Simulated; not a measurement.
TaS₂: computed properties

All numbers below come from DFT PBE+D3(BJ), scalar-relativistic, plane waves, PAW.

Cutoff 420 eV; k points 15×15×15 on the computed 3-atom cell (Γ-centred); Gaussian smearing, width 0.10 eV; no spin polarisation.

The structure is relaxed at this level of theory with its symmetry kept. This form isn't the usual stable structure of the compound.

It takes space group R-3m (No. 166, trigonal). The conventional cell has a = 3.329 Å, b = 3.329 Å, c = 17.870 Å, α = 90.00°, β = 90.00°, γ = 120.00°. Ta (site symmetry -3m) is surrounded by 6 S at 2.47 Å. Around S (site symmetry 3m) lie 3 Ta at 2.47 Å.

| Property | Result |
| --- | --- |
| Volume per atom | 19.06 Å³ |
| Kohn–Sham band gap | none (metal) |
| Density of states at the Fermi level | 1.39 states/eV per cell |
| Löwdin character within 0.5 eV of the Fermi level | Ta 5d 68 %, S 3p 28 % |
| Bader charges (e) | Ta (1 in the cell) 1.83, S (2 in the cell) -0.92 |

Spin-orbit coupling is left out, which matters for the bands of heavy elements. Spin polarisation was left out, and a magnetic state may lie lower.

Time and hardware: 9 of the runs behind this (inputs of 3 atoms) took 38 to 53 s of wall time each (median 46 s), on one thread of Intel Xeon 6975P-C (Granite Rapids). The hosts were shared, so the times are rough. The program was a development build.
